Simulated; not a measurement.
Stoichiometric slabs of TaN (P-6m2 (No. 187)), cut along different planes. They are 10 to 12 Å thick, cut from the relaxed bulk and then relaxed; γ is the mean of both faces, φ the top face's.

```
Ta N
1.0
     2.95018    0.00000    0.00000
    -1.47509    2.55493    0.00000
     0.00000    0.00000    2.89777
Ta N
1 1
Cartesian
  0.0000 1.7033 1.4489
  0.0000 0.0000 0.0000
```

Theory: DFT PBE, scalar-relativistic, plane waves, PAW. Cutoff 420 eV, k spacing 0.19 to 0.25 Å⁻¹, dipole correction; spin where the bulk is magnetic.

| slab | cell (Å²) | γ as cut (J/m²) | γ relaxed (J/m²) | φ (eV) |
| --- | --- | --- | --- | --- |
| (100), Ta/N | 8.5 | 3.09 | 2.71 | 5.38 |
| (101), N/Ta | 11.4 | 3.21 | 3.03 | 3.63 |
| (001), N/Ta | 7.5 | 5.27 | 3.69 | 6.34 |
| (100), N/Ta | 8.5 | 6.92 | 5.60 | 7.86 |

(1) Estimate γ for (101), Ta/N (cell 11.4 Å², bulk gap 0.0 eV).

(2) Which of these faces must appear on a crystal's equilibrium shape?

Where a slab's two faces differ, γ is their mean, each face has its own, which moves with the chemical potentials, and such polar cuts usually reconstruct, which these small cells can't show; the order above holds for the means.

Spin-orbit coupling is left out, which matters for the bands of heavy elements.

## Answers

(1) 5.98 J/m² as cut and 4.31 J/m² relaxed, number 4 from the lowest of the 5.

(2) By Wulff's rule each face lies at a distance from the centre in proportion to its γ, so the lowest, (100), Ta/N at 2.71 J/m², lies nearest and is sure to appear among those computed; areas also depend on angles and on how many equivalent faces there are.

The reference crystal is a form of TaN, which isn't its usual structure.

Run times: 16 of the runs behind this took 1.6 s to 20 min of wall time each (median 63 s), on one thread of various AMD EPYC, Arm Neoverse and Intel Xeon processors (where recorded). For example: PBE single point (8 runs, 2 to 12 atoms), 1.6 s to 3.2 min each; PBE cell relaxation (2 atoms), 59 s; PBE relaxation (5 runs, 8 to 12 atoms), 1.7 to 20 min each. This isn't a like-for-like benchmark. Some hosts were shared with other jobs. The program was a development build.
